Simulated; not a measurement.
Layered crystal of PbI2, relaxed:

```yaml
crystal:
  lattice:
    - [4.55365, 0.00000, 0.00000]
    - [-2.27683, 3.94358, 0.00000]
    - [0.00000, 0.00000, 27.99699]
  atoms:
    - { symbol: Pb, position: [0.33333, 0.66667, 0.75024] }
    - { symbol: Pb, position: [0.33333, 0.66667, 0.99975] }
    - { symbol: Pb, position: [0.66667, 0.33333, 0.25024] }
    - { symbol: Pb, position: [0.66667, 0.33333, 0.49975] }
    - { symbol: I, position: [0.33333, 0.66667, 0.18262] }
    - { symbol: I, position: [0.00000, 0.00000, 0.81790] }
    - { symbol: I, position: [0.00000, 0.00000, 0.06739] }
    - { symbol: I, position: [0.66667, 0.33333, 0.93210] }
    - { symbol: I, position: [0.66667, 0.33333, 0.68262] }
    - { symbol: I, position: [0.00000, 0.00000, 0.31790] }
    - { symbol: I, position: [0.33333, 0.66667, 0.43210] }
    - { symbol: I, position: [0.00000, 0.00000, 0.56739] }
```

Computed with DFT PBE+D3(BJ), scalar-relativistic, plane waves, PAW. Settings: cutoff 420 eV, Γ-centred mesh 6×6×1 on the computed 12-atom cell, Gaussian smearing of 0.02 eV; no spin polarisation.

Question: What does it cost to take out one layer and relax it free-standing?

Answer: 12.6 meV/Å² (75 meV/atom). The layer's area changes by -0.1 %. The gap on the mesh goes from 2.19 eV to 2.61 eV. The layer is isolated along c and computed on a 6×6×1 mesh.

Gaps are read on the k meshes alone.

Spin-orbit coupling is left out, which matters for the bands of heavy elements.

The reference crystal is a form of PbI2, which isn't its usual structure.

Cost: 2 runs of about 2.8 core-minutes in all, on Intel Xeon 6975P-C (Granite Rapids) (shared hosts).